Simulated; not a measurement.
# ZrOs in the CsCl-type structure

**What was measured.** A cell as deposited of cubic ZrOs (space group Pm-3m), temperature not stated, from the Crystallography Open Database (1959), has a = 3.263 Å and 17.37 Å³/atom.

Level of theory: DFT, r²SCAN, scalar-relativistic, no spin polarisation; plane waves to 500 eV with PAW datasets, Γ-centred 10×10×10 mesh, 0.05 eV Gaussian smearing. The datasets are the program's generated set soft_2.

```cif
data_structure
_symmetry_space_group_name_H-M 'P 1'
_symmetry_Int_Tables_number 1
_cell_length_a 3.2710
_cell_length_b 3.2710
_cell_length_c 3.2710
_cell_angle_alpha 90.000
_cell_angle_beta 90.000
_cell_angle_gamma 90.000
_cell_volume 35.00
loop_
_atom_site_label
_atom_site_type_symbol
_atom_site_fract_x
_atom_site_fract_y
_atom_site_fract_z
_atom_site_occupancy
Zr1 Zr 0.00000 0.00000 0.00000 1
Os1 Os 0.50000 0.50000 0.50000 1
```

The start was a prototype's sites filled with these elements; the Crystallography Open Database holds the compound in this structure.

The cell above was scaled in volume, its shape and atoms being fixed by the lattice's symmetry. Energies are counted from the cell above.

Cell and atoms are those of this level's equilibrium.

| V (Å³/atom) | ΔE (meV/atom) | P (GPa) |
| --- | --- | --- |
| 16.80 | 20.9 | 9.9 |
| 17.15 | 5.0 | 4.7 |
| 17.50 | 0.0 | 0.0 |
| 17.85 | 4.7 | -4.2 |
| 18.20 | 18.2 | -8.0 |
| 18.72 | 52.9 | -13.0 |

**Question.** What do the points give for the equilibrium volume, the bulk modulus and its pressure derivative (third-order Birch–Murnaghan)?

**Answer.** V0 = 17.50 Å³/atom, B0 = 223 GPa, B0′ = 4.3.

B0·V0 = 222.6 GPa × 17.50 Å³ = 24.31 eV/atom sets the scale: near the minimum ΔE ≈ ½ B0 V0 x², with x = V/V0 − 1, and a pressure of 2.2 GPa squeezes the volume by about 1 %. At the ends of the curve: x = −4.0 % predicts 19.5 meV/atom and the run gives 20.9; x = +7.0 % predicts 59.6 meV/atom and the run gives 52.9. Compression costs more and expansion less than the parabola says, since the crystal stiffens as it shrinks; B0′ measures that.

**Comparison.** The computed cell (3.271 Å, 17.50 Å³/atom) differs from the database's by +0.7 % in volume, about +0.2 % in length. The static lattice lacks zero-point motion and thermal expansion, roughly 0.3 to 0.8 % in volume at 300 K (room temperature assumed) by Grüneisen's rule, γ·3k_BT/(B0·V0) with γ of 1 to 2.5, so this level's own overestimate is larger than the figure, nearer 1.1 to 1.5 %.

These numbers lack spin–orbit coupling. The run is a metal.

Cost: 6 of the runs behind this (r2SCAN single point; inputs of 2 atoms) needed 2.8 to 14 s of wall time each (median 3.5 s), on 2 threads of Arm Neoverse V1. Launch command: `dft run input.yaml --threads 2 --pin off --max-ram 2662MiB --backend cpu --events-out ev --progress --plain --runs-dir out`. The hosts were shared, so the times are rough. The program was a development build.
